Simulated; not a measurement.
# LaC2 (I4/mmm): reference runs

Aim: a first look at LaC2 with PBEsol, on the cell as given and on a disturbed one, and energy against volume gives the equilibrium volume and stiffness.

All numbers are computed with an electronic-structure code; they aren't measurements. Logs are shortened: lines on timing, memory, paths and dates and some standing lists are left out, and cuts for length are marked.

**1. Starting point**

Symmetry: I4/mmm, No. 139, tetragonal system. Conventional cell: a = 3.934 Å, b = 3.934 Å, c = 6.572 Å, α = 90.00°, β = 90.00°, γ = 90.00°. La (site symmetry 4/mmm) is surrounded by 10 C at 2.65 to 2.85 Å. Around C (site symmetry 4mm) lie 1 C at 1.27 Å.

**2. Single point, PBEsol**

input.yaml

```yaml
crystal:
  lattice:
    - [-1.967, 1.967, 3.286]
    - [1.967, -1.967, 3.286]
    - [1.967, 1.967, -3.286]
  atoms:
    - { symbol: La, position: [0.0, 0.0, 0.0] }
    - { symbol: C, position: [0.597, 0.597, 0.0] }
    - { symbol: C, position: [0.403, 0.403, 0.0] }
hamiltonian:
  xc: pbesol
  pseudopotentials: { kind: paw }
kpoints:
  mp_grid: { grid: [10, 10, 10] }
scf:
  occupations: { method: fermi_dirac, width: 0.05 }
output:
  forces: true
  stress: true
  eigenvalues: true
  write_density: true
  write_potential: true
  elf: true
  volumetric_format: npy
```

Potentials or basis: built-in PAW.

On the command line:

```bash
$ dft run input.yaml --threads 2 --pin off --max-ram 5632MiB --backend cpu --events-out ev --progress --plain --runs-dir out
```

Output:

```text
Warning: RAYON_NUM_THREADS=2 ignored (pool sized by the plan → 2); use --threads N
Engine: dft, aarch64-unknown-linux-gnu
Pseudopotentials: kind: paw
Pseudopotential: La, paw, valence charge 11, recommended cutoff 420 eV (normal), La.paw
Pseudopotential: C, paw, valence charge 4, recommended cutoff 420 eV (normal), C.paw
Functional definition: PBEsol
  exchange = pbesol_x
  correlation = pbesol_c
Crystal: 3 atoms, lattice volume = 50.855 Å³
Basis set: ecut = 420 eV, 1007 PW (Γ), exchange–correlation on 60×60×60 points (8 copies of the dense FFT grid, shifted against one another)
Bands: 14, of which v1, the nominal top of the filled ones, is band 10 counted from 1 (9 counted from 0)
Symmetry: 16 space group operations
Space group: I4/mmm (ITA 139), of the structure as read, at distance tolerance 3.7e-5 Å
k-points: 102 of 1000
Non-local potential: La, projectors of the file, l = 0: 3, l = 1: 2, l = 2: 2, l = 3: 3
Non-local potential: C, projectors of the file, l = 0: 2, l = 1: 2, l = 2: 1
PAW form: soft (Blöchl's): semilocal exchange-correlation on the pseudo side does not see the compensation charge
PAW frozen core: La, regenerated for the run's functional, and the local potential with it (the file was generated under x = pbe(κ = 0.804, μ = 0.2195149727645171), c = pbe(β = 0.06672455060314922))
PAW frozen core: C, regenerated for the run's functional, and the local potential with it (the file was generated under x = pbe(κ = 0.804, μ = 0.2195149727645171), c = pbe(β = 0.06672455060314922))
PAW one-centre angular grid: La, 590 points (default); XC on 64 Gauss nodes
PAW one-centre angular grid: C, 110 points (default); XC on 64 Gauss nodes
Initial density: superposition of atomic densities (neutral atoms: chi_scale 0, normalization atom), corrected by the library's trained network
Initial wavefunctions: pseudopotential atomic-orbital guess
Functional: x = pbesol(κ = 0.804, μ = 0.12345679012345678), c = pbesol(β = 0.046)
SCF iter   1: F=—  HF=-6655.018406 eV  |F-HF|=—  |Δ(HF+E_count)|=         —  Δρ=5.40e-3  dr2=1.80e-2  ethr=1.77e-3  ⟨swp⟩=4.3  Hψ=6760  notcnv=0
preconditioner: auto → Kerker (q_TF=auto, 2.315 Å⁻¹)  [metal: Δε(μ)=0.025 eV  Ē_g=11.284 eV  σ=0.050 eV  W_gap=0.12  n_scr=14 (ndim 8)  ℏωp=21.5 eV  f_vac=0.000  D(μ)=1.25/eV (n_scr^D=10)]
SCF iter   2: F=—  HF=-6655.014678 eV  |F-HF|=—  |Δ(HF+E_count)|=   3.73e-3  Δρ=2.30e-3  dr2=3.26e-3  ethr=9.47e-5  ⟨swp⟩=2.5  Hψ=2918  notcnv=0
SCF iter   3: F=—  HF=-6655.014378 eV  |F-HF|=—  |Δ(HF+E_count)|=   3.00e-4  Δρ=6.15e-4  dr2=2.42e-4  ethr=1.72e-5  ⟨swp⟩=2.0  Hψ=2398  notcnv=0
SCF iter   4: F=—  HF=-6655.014385 eV  |F-HF|=—  |Δ(HF+E_count)|=   7.09e-6  Δρ=1.42e-4  dr2=1.08e-5  ethr=1.28e-6  ⟨swp⟩=2.5  Hψ=2343  notcnv=0
SCF iter   5: F=—  HF=-6655.014387 eV  |F-HF|=—  |Δ(HF+E_count)|=   1.88e-6  Δρ=3.51e-5  dr2=5.43e-7  ethr=5.66e-8  ⟨swp⟩=2.3  Hψ=2076  notcnv=0
SCF iter   6: F=-6655.014387 eV  HF=-6655.014387 eV  |F-HF|=3.17e-9  |Δ(HF+E_count)|=   3.14e-7  Δρ=6.53e-6  dr2=1.74e-8  ethr=5.26e-10  ⟨swp⟩=9.6  Hψ=10539  notcnv=0
SCF 1 converged in 6 iterations: F = -6655.014387 eV  dr2 = 1.74e-8
SCF converged after 6 iterations
Free energy (F): -6655.014387 eV
Harris-Foulkes:  -6655.014387 eV  (|F-HF|=3.17e-9)
Internal energy: -6655.004447 eV  (E = F + TS)
E sigma→0 (E₀):  -6655.009417 eV
Entropy (-TS):   -0.009940 eV (-3.313 meV/atom)
Fermi energy:    10.317874 eV
--- Per-component energies (eV) ---
  E_band       = -29.885056
  E_kinetic    = 365.046851
  E_local      = -514.968107  (includes V_loc(G=0)·N_el)
  E_nonlocal   = 153.589775
  E_hartree    = 154.281830
  E_xc         = -232.226244
  E_vxc        = -263.782224  (∫ρ·V_xc dr)
  E_paw        = -5519.190008  (= ΣΔE_a)
  E_vpaw       = -78.333074  (= ΣTr[D̂ρ^β])
  E_aug_tail   = 0.000014  (compensation charges beyond the density's cutoff)
  E_ewald      = -1061.750269
  E_core_change = 0.211710  (= ΣΔE_core)
  E_smearing   = -0.009940  (= −TS)
  E_closure    = 0.000000  (closes the sum)
  Σ components = -6655.014387   (vs F -6655.014387, Δ=0.00e0)
--- Forces (eV/Å), atoms counted from 1 ---
  atom   1  La     0.00000000     0.00000000     0.00000000
  atom   2  C     -0.00000000    -0.00000000     1.29624570
  atom   3  C      0.00000000     0.00000000    -1.29624570
  max |Σ_I F_I| component: 6.94e-18 eV/Å
--- Stress (GPa, compression-positive) ---
       -2.608741       0.000000       0.000000
        0.000000      -2.608741       0.000000
       -0.000000      -0.000000       1.892928
  P = ⅓ Tr σ = -1.1082 GPa (-11.082 kbar)
--- Band table (eV; the first three rows and the last of 102) ---
  k-point 0: bands = ["-22.1405", "-5.6572", "-5.6572", "-5.5160", "-4.5068", "5.4560", "5.4997", "7.0408", "7.0408", "10.2642", "10.2642", "10.8244", "12.1799", "12.7937"]
  k-point 1: bands = ["-22.1287", "-5.9920", "-5.7038", "-5.5363", "-4.1185", "5.3736", "5.5103", "6.5786", "6.9968", "9.9159", "10.6712", "11.1864", "12.3519", "12.7605"]
  k-point 2: bands = ["-22.0982", "-6.3989", "-5.8239", "-5.5902", "-3.6905", "5.2472", "5.3893", "6.2439", "6.9572", "9.2474", "11.5823", "11.9280", "12.5898", "12.6168"]
  k-point 101: bands = ["-22.0785", "-6.2437", "-5.8177", "-5.8177", "-4.4257", "4.9566", "6.8688", "6.8688", "7.6223", "9.5644", "12.5832", "12.6032", "12.6350", "12.6350"]
```

It took 2.7 s on 2 threads of Arm Neoverse V2, shared host; peak memory 0.37 GiB.

Results:

```yaml
Free_energy: -6655.0144 eV
Pressure: -1.1 GPa
Largest_force: 1.296 eV/Å
Band_gap_on_the_k_mesh: none (metal or under the smearing width)
```

Forces on the atoms (eV/Å):
```
La   0.000  0.000  0.000
C    0.000  0.000  1.296
C    0.000  0.000 -1.296
```

Levels at points of the mesh, in eV from the Fermi level:
```
              k point  band 6  band 7  band 8  band 9  band 10  band 11  band 12  band 13  band 14
   (0.00, 0.00, 0.00)   -4.86   -4.82   -3.28   -3.28    -0.05    -0.05     0.51     1.86     2.48
  (0.00, 0.00, -0.50)   -4.99   -3.62   -3.47   -3.16    -2.22     2.11     2.17     2.22     2.38
  (0.00, -0.50, 0.00)   -6.56   -4.99   -4.63   -2.26     1.07     1.52     2.00     2.40     2.44
(-0.50, -0.50, -0.50)   -5.36   -3.45   -3.45   -2.70    -0.75     2.27     2.29     2.32     2.32
```

Caveat: the PAW data sets come from PBE, with cores solved anew for the run's functional, which leaves a small shift of forces and pressure; forces of over 1 eV/Å show positions far from the minimum, so gaps and moduli don't describe the material at rest. Spin-orbit coupling is left out, which matters for the levels of La.

**3. Single point, PBEsol (atoms moved at random, drawn with an rms of 0.05 Å)**

input.yaml

```yaml
crystal:
  lattice:
    - [-1.967, 1.967, 3.286]
    - [1.967, -1.967, 3.286]
    - [1.967, 1.967, -3.286]
  atoms:
    - { symbol: La, position: [-0.011393, -0.000635, -0.009376] }
    - { symbol: C, position: [0.585443, 0.599406, -0.004367] }
    - { symbol: C, position: [0.399761, 0.393778, -0.004017] }
hamiltonian:
  xc: pbesol
  pseudopotentials: { kind: paw }
kpoints:
  mp_grid: { grid: [10, 10, 10] }
scf:
  occupations: { method: fermi_dirac, width: 0.05 }
output:
  forces: true
  stress: true
  eigenvalues: true
```

Potentials or basis: built-in PAW.

On the command line:

```bash
$ dft run input.yaml --threads 2 --pin off --max-ram 5632MiB --backend cpu --events-out ev --progress --plain --runs-dir out
```

Output:

```text
Warning: RAYON_NUM_THREADS=2 ignored (pool sized by the plan → 2); use --threads N
[... 7 set-up lines as earlier in the session ...]
Crystal: 3 atoms, lattice volume = 50.855 Å³
Basis set: ecut = 420 eV, 1007 PW (Γ), exchange–correlation on 60×60×60 points (8 copies of the dense FFT grid, shifted against one another)
Bands: 14, of which v1, the nominal top of the filled ones, is band 10 counted from 1 (9 counted from 0)
Symmetry: 1 space group operations
Space group: P1 (ITA 1), of the structure as read, at distance tolerance 3.7e-5 Å
k-points: 504 of 1000 (time reversal used)
[... 10 set-up lines as earlier in the session ...]
SCF iter   1: F=—  HF=-6655.023348 eV  |F-HF|=—  |Δ(HF+E_count)|=         —  Δρ=5.45e-3  dr2=1.85e-2  ethr=1.77e-3  ⟨swp⟩=4.3  Hψ=33088  notcnv=0
preconditioner: auto → Kerker (q_TF=auto, 2.315 Å⁻¹)  [metal: Δε(μ)=0.003 eV  Ē_g=11.259 eV  σ=0.050 eV  W_gap=0.01  n_scr=14 (ndim 8)  ℏωp=21.5 eV  f_vac=0.000  D(μ)=1.27/eV (n_scr^D=10)]
SCF iter   2: F=—  HF=-6655.019516 eV  |F-HF|=—  |Δ(HF+E_count)|=   3.83e-3  Δρ=2.29e-3  dr2=3.25e-3  ethr=9.75e-5  ⟨swp⟩=2.6  Hψ=14612  notcnv=0
SCF iter   3: F=—  HF=-6655.019197 eV  |F-HF|=—  |Δ(HF+E_count)|=   3.19e-4  Δρ=6.17e-4  dr2=2.41e-4  ethr=1.71e-5  ⟨swp⟩=2.0  Hψ=11674  notcnv=0
SCF iter   4: F=—  HF=-6655.019206 eV  |F-HF|=—  |Δ(HF+E_count)|=   8.98e-6  Δρ=1.46e-4  dr2=1.14e-5  ethr=1.27e-6  ⟨swp⟩=2.5  Hψ=11616  notcnv=0
SCF iter   5: F=—  HF=-6655.019210 eV  |F-HF|=—  |Δ(HF+E_count)|=   3.69e-6  Δρ=4.85e-5  dr2=1.23e-6  ethr=6.00e-8  ⟨swp⟩=2.2  Hψ=9650  notcnv=0
SCF iter   6: F=—  HF=-6655.019210 eV  |F-HF|=—  |Δ(HF+E_count)|=   2.33e-7  Δρ=2.43e-5  dr2=3.43e-7  ethr=6.47e-9  ⟨swp⟩=2.0  Hψ=9901  notcnv=0
SCF iter   7: F=-6655.019210 eV  HF=-6655.019210 eV  |F-HF|=7.31e-10  |Δ(HF+E_count)|=   2.24e-8  Δρ=3.57e-6  dr2=5.59e-9  ethr=5.26e-10  ⟨swp⟩=6.0  Hψ=33636  notcnv=0
SCF 1 converged in 7 iterations: F = -6655.019210 eV  dr2 = 5.59e-9
SCF converged after 7 iterations
Free energy (F): -6655.019210 eV
Harris-Foulkes:  -6655.019210 eV  (|F-HF|=7.31e-10)
Internal energy: -6655.009217 eV  (E = F + TS)
E sigma→0 (E₀):  -6655.014214 eV
Entropy (-TS):   -0.009992 eV (-3.331 meV/atom)
Fermi energy:    10.296215 eV
--- Per-component energies (eV) ---
  E_band       = -29.521712
  E_kinetic    = 364.426009
  E_local      = -512.016576  (includes V_loc(G=0)·N_el)
  E_nonlocal   = 153.397614
  E_hartree    = 153.258378
  E_xc         = -232.108961
  E_vxc        = -263.632374  (∫ρ·V_xc dr)
  E_paw        = -5519.092274  (= ΣΔE_a)
  E_vpaw       = -78.212051  (= ΣTr[D̂ρ^β])
  E_aug_tail   = 0.000014  (compensation charges beyond the density's cutoff)
  E_ewald      = -1063.085131
  E_core_change = 0.211710  (= ΣΔE_core)
  E_smearing   = -0.009992  (= −TS)
  E_closure    = 0.000000  (closes the sum)
  Σ components = -6655.019210   (vs F -6655.019210, Δ=0.00e0)
--- Forces (eV/Å), atoms counted from 1 ---
  atom   1  La    -0.01806495     0.13398993    -0.09992107
  atom   2  C     -0.08513095     0.03041766     0.48730046
  atom   3  C      0.10319576    -0.16440709    -0.38739332
  max |Σ_I F_I| component: 1.39e-5 eV/Å
--- Stress (GPa, compression-positive) ---
       -2.533392      -0.039364       0.220684
       -0.039364      -2.554544      -0.219576
        0.220684      -0.219576      -1.159932
  P = ⅓ Tr σ = -2.0826 GPa (-20.826 kbar)
--- Band table (eV; the first three rows and the last of 504) ---
  k-point 0: bands = ["-22.1294", "-5.6479", "-5.6454", "-5.5102", "-4.4253", "5.4153", "5.5093", "7.0988", "7.1002", "10.2169", "10.2196", "10.8436", "12.1903", "12.8058"]
  k-point 1: bands = ["-22.1176", "-5.9707", "-5.6933", "-5.5307", "-4.0470", "5.3356", "5.5228", "6.6249", "7.0557", "9.8773", "10.6243", "11.2053", "12.3594", "12.7720"]
  k-point 2: bands = ["-22.0871", "-6.3738", "-5.8134", "-5.5851", "-3.6211", "5.2110", "5.4218", "6.2604", "7.0150", "9.2180", "11.5431", "11.9451", "12.5950", "12.6314"]
  k-point 503: bands = ["-22.0671", "-6.2432", "-5.8092", "-5.8065", "-4.3397", "4.9262", "6.9181", "6.9214", "7.6431", "9.5708", "12.5901", "12.6135", "12.6459", "12.6461"]
```

Run time: 17 s. Hardware: 2 threads of Arm Neoverse V2, shared host; peak memory 0.67 GiB.

Results:

| Quantity | Value |
| --- | --- |
| Free energy | -6655.0192 eV |
| Pressure | -2.1 GPa |
| Largest force | 0.496 eV/Å |
| Band gap on the k mesh | none (metal or under the smearing width) |

Forces in eV/Å, atoms in the order of the input:
```
La  -0.018  0.134 -0.100
C   -0.085  0.030  0.487
C    0.103 -0.164 -0.387
```

Levels at points of the mesh, in eV from the Fermi level:
```
              k point  band 6  band 7  band 8  band 9  band 10  band 11  band 12  band 13
   (0.00, 0.00, 0.00)   -4.88   -4.79   -3.20   -3.20    -0.08    -0.08     0.55     1.89
  (0.00, 0.00, -0.50)   -5.01   -3.55   -3.46   -3.08    -2.21     2.14     2.21     2.25
  (0.00, -0.50, 0.00)   -6.62   -4.91   -4.58   -2.18     1.02     1.53     2.03     2.44
 (0.00, -0.50, -0.50)   -6.62   -4.91   -4.58   -2.18     1.02     1.53     2.03     2.44
  (-0.50, 0.00, 0.00)   -6.52   -4.96   -4.55   -2.28     1.11     1.51     2.03     2.44
 (-0.50, 0.00, -0.50)   -6.52   -4.96   -4.55   -2.28     1.11     1.51     2.03     2.44
 (-0.50, -0.50, 0.00)   -5.01   -3.55   -3.44   -3.08    -2.23     2.14     2.21     2.25
(-0.50, -0.50, -0.50)   -5.37   -3.38   -3.37   -2.65    -0.73     2.29     2.32     2.35
```

Caveat: the PAW data sets come from PBE, with cores solved anew for the run's functional, which leaves a small shift of forces and pressure. The run has no spin-orbit coupling, so splittings on La are missing.

**4. Single point, PBEsol, 15.93 Å³/atom (volume scaled by 0.94)**

input.yaml

```yaml
crystal:
  lattice:
    - [-1.9268458758, 1.9268458758, 3.2189199532]
    - [1.9268458758, -1.9268458758, 3.2189199532]
    - [1.9268458758, 1.9268458758, -3.2189199532]
  atoms:
    - { symbol: La, position: [0.0, 0.0, 0.0] }
    - { symbol: C, position: [0.597, 0.597, 0.0] }
    - { symbol: C, position: [0.403, 0.403, 0.0] }
hamiltonian:
  xc: pbesol
  pseudopotentials: { kind: paw }
kpoints:
  mp_grid: { grid: [10, 10, 10] }
scf:
  occupations: { method: fermi_dirac, width: 0.05 }
output:
  forces: true
  stress: true
  eigenvalues: true
```

On the command line:

```bash
$ dft run input.yaml --threads 2 --pin off --max-ram 5632MiB --backend cpu --events-out ev --progress --plain --runs-dir out
```

It took 2 s on 2 threads of Arm Neoverse V2, shared host; peak memory 0.36 GiB.

It converged, with:

* Free energy: -6654.9578 eV
* Pressure: 7.5 GPa
* Largest force: 2.964 eV/Å
* Band gap on the k mesh: none (metal or under the smearing width)

Caveat: the PAW data sets come from PBE, with cores solved anew for the run's functional, which leaves a small shift of forces and pressure; forces of over 1 eV/Å show positions far from the minimum, so gaps and moduli don't describe the material at rest.

[end of part 1 of 2]
